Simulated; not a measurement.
## Two-dimensional strain map in Y₂SeO₂

These are results of an electronic-structure code, DFT PBEsol, scalar-relativistic, plane waves, PAW, not measurements. Settings: plane waves to 420 eV, k-mesh 9×9×4 (Γ-centred), Gaussian smearing 0.05 eV. No spin polarisation. Energies are free energies at this smearing, counted from the undisturbed cell; pressure is positive in compression.

The undisturbed cell (as given, not relaxed at this level; it stands at -2.9 GPa, and it needn't be the usual structure):

```
CELL_PARAMETERS angstrom
3.83060 0.00000 0.00000
-1.91530 3.31740 0.00000
0.00000 0.00000 6.79950
ATOMIC_POSITIONS crystal
Y 0.33333 0.66667 0.29101
Y 0.66667 0.33333 0.70899
Se 0.00000 0.00000 0.00000
O 0.33333 0.66667 0.62565
O 0.66667 0.33333 0.37435
```

The cell is strained by p along both x and y and by q along z, fractional coordinates fixed. Points are written (p, q).

Energy above the undisturbed cell in meV/atom (a dash: not computed):

```
 p \ q  -0.050  -0.025  0.000  0.050
-0.050   119.9    77.0   53.7   53.4
 0.000    16.0       –    0.0   39.5
 0.050       ?       –   93.6      ?
```

Task: Fill in the withheld energies.

Result: (0.050, -0.050): 66.4; (0.050, 0.050): 167.2.

Time and hardware: 10 of the runs behind this (PBEsol single point; inputs of 5 atoms) needed 6.2 to 7.7 s of wall time each (median 7 s), on one thread (processor not recorded). The program was a development build.
